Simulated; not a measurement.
CaNi2:

```
CELL_PARAMETERS angstrom
0.00000 3.56266 3.56266
3.56266 0.00000 3.56266
3.56266 3.56266 0.00000
ATOMIC_POSITIONS crystal
Ni 0.12500 0.12500 0.62500
Ni 0.12500 0.62500 0.12500
Ni 0.62500 0.12500 0.12500
Ni 0.12500 0.12500 0.12500
Ca 0.75000 0.75000 0.75000
Ca 0.50000 0.50000 0.50000
```

The cell is a database's computed one.

Base run:

```yaml
Program: an electronic-structure code
Functional: BLYP
Potentials_or_basis: built-in PAW
Cutoff: "420 eV (not typed: the program's choice for these potentials)"
k_mesh: 7 × 7 × 7
Occupations: fermi-dirac, width 0.05 eV
Spin: collinear spin, ferromagnetic start
Starting_moments: "[1.0, 1.0, 1.0, 1.0, 0.0, 0.0] μB"
```

Its results: band gap on the k mesh none (metal or under the smearing width); pressure 7.0 GPa; net moment 0.00 μB per cell.

**Question.** The run is repeated on the same cell with these changes: functional from BLYP to PBEsol. What comes out?

**Answer.** Band gap on the k mesh none (metal or under the smearing width); pressure -2.5 GPa; net moment 0.00 μB per cell.

PBEsol binds more tightly than BLYP, so the same cell stands under less pressure.

Caveats: the PAW data sets come from PBE, with cores solved anew for the run's functional, which leaves a small shift of forces and pressure; the starting moments weren't kept.

Wall-clock times with 6 atoms in the input: BLYP band structure, 78 s; PBEsol band structure, 81 s. They ran on 2 threads of Intel Xeon at 2.5 GHz (Skylake/Cascade Lake). Each time covers all that its run computed. The hosts were shared, so the times are rough. The program was a development build.
